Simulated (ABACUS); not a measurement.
# CdCl2 under changes of volume

One of the cells (24.903 Å³/atom); the others are scaled copies at fixed shape and fractional positions:

```
CELL_PARAMETERS angstrom
1.92500 1.11140 5.82000
-1.92500 1.11140 5.82000
0.00000 -2.22280 5.82000
ATOMIC_POSITIONS crystal
Cd 0.00000 0.00000 0.00000
Cl 0.75000 0.75000 0.75000
Cl 0.25000 0.25000 0.25000
```

* Program: ABACUS 3.10.1
* Functional: PBEsol
* Potentials or basis: PseudoDojo NC SR 0.4.1 PBEsol standard
* Cutoff: 1401 eV
* Density cutoff: 5606 eV
* Basis: plane waves
* k mesh: 8 × 8 × 8
* Occupations: fermi-dirac, width 0.05 eV
* Spin: no spin polarisation

```tsv
volume (Å³/atom)	energy over the lowest point (meV/atom)	pressure (GPa)	gap on the mesh (eV)	largest force (eV/Å)
23.409	4.94	2.0	3.50	0.086
23.907	0.64	0.8	3.42	0.059
24.405	0.00	-0.4	3.34	0.192
24.903	2.60	-1.3	3.27	0.314
25.401	8.09	-2.2	3.20	0.425
25.899	16.12	-3.0	3.13	0.528
26.397	?	?	?	?
```

Question: What does the run at 26.397 Å³/atom give?

Answer: Energy over the lowest point 26.41 meV/atom; pressure -3.7 GPa; gap on the mesh 3.07 eV; largest force 0.621 eV/Å.

Worked out: A Birch-Murnaghan fit of order 3 (a polynomial in V^(-2/3)) to the other rows has its minimum at 24.25 Å³/atom with B0 = V·E''(V) = 53 GPa and B' = 4.9 at fixed shape and positions, which overstates the stiffness. It gives 26.42 meV/atom at 26.397 Å³/atom, against the run's 26.41, and -dE/dV = -3.6 GPa, against -3.7. A straight line through the other rows of the gap, of slope -3.65 eV per unit of ln V, extrapolates to 3.06 eV, against the run's 3.07.

Energies are extrapolated to zero smearing.

Caveats: the cell's inner coordinates are idealised or old, which leaves forces on the atoms.

A mesh can miss the band edges. Spin-orbit coupling on Cd is left out.

Timing: 7 timed runs behind this (PBEsol equation of state; inputs of 3 atoms) took 43 s to 4 min of wall time each (median 3.7 min), on 4 MPI ranks of AMD EPYC 9R45 (Zen 5). Launch command: `OMP_NUM_THREADS=1 mpirun -np 4 abacus > log`. The hosts were shared with other jobs, which can slow a run.
